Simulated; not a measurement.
ZrCl2: strain energy, fitted

ZrCl2, R3m, a = 3.375 Å, c = 19.300 Å. The structure is a COD entry; whether it is the stable form wasn't checked. The program: PBE+D3(BJ), PAW, 420 eV, Γ-centred 9×9×2 mesh on 9 atoms, Gaussian smearing 0.02 eV; no spin polarisation. Series: equal strain along all axes, cell held, atoms relaxed; x is the strain in per cent. y is the free energy over the unstrained cell, V0 = 21.150 Å³/atom.

```tsv
x (%)	y (meV/atom)
-2.0	?
-1.0	2.78
0.0	0.00
1.0	2.58
2.0	9.91
```

Fit y = c2 x² + c3 x³ to the other rows, turn c2 into a modulus, and predict the missing energy.

Least squares on the rows shown. y = 2.680 x² − 0.1010 x³. In eV per unit strain² c2 is 26.80; the stiffness is B for this strain (E = 9/2 B V0 ε², shape held): 2 × 26.80 × 160.2 / (9 × 21.150) = 45 GPa. At x = -2.0 the fit asked for gives 11.53 meV/atom. The run gave 11.63 meV/atom, so the fit is 0.10 meV/atom too low, a small miss on the scale of the series. The form still works here, 33 % of the fitted range beyond its end.

Cost: 6 of the runs behind this (inputs of 9 atoms) took 14 to 77 s of wall time each (median 54 s), on one thread (processor not recorded). The program was a development build.
